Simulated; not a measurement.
**AlIr: the effect of functional**

Crystal: AlIr.

```
CELL_PARAMETERS angstrom
2.93342 0.00000 0.00000
0.00000 2.93342 0.00000
0.00000 0.00000 2.93342
ATOMIC_POSITIONS crystal
Ir 0.50000 0.50000 0.50000
Al 0.00000 0.00000 0.00000
```

The cell comes from a database or a generator and needn't be the stable form of this composition.

The cell isn't the ideal one: volume scaled by 0.94.

Alike in all runs:

| Quantity | Value |
| --- | --- |
| Program | unnamed code |
| Task | single point |
| Potentials or basis | all-electron LAPW, scalar-relativistic |
| Basis error allowed | 0.001 eV/atom |
| k mesh | 9 × 9 × 9 |
| Occupations | fermi-dirac, width 0.05 eV |
| Spin | no spin polarisation |

Question: One run gave: pressure 17.2 GPa. Which functional did it use?
A. LDA
B. r2SCAN
C. PBEsol

Answer: B.

```csv
functional,cutoff,pressure (GPa)
LDA,261 eV (chosen from the basis error),10.0
PBEsol,260 eV (chosen from the basis error),15.6
r2SCAN,260 eV (chosen from the basis error),17.2
```

Wall time of the runs with 2 atoms in the input: LDA single point, 8 s; PBEsol single point, 11 s; r2SCAN single point, 13 s. They ran on one thread of Intel Xeon at 2.7 GHz. Each time covers all that its run computed. The hosts were shared, and the program was a development build.
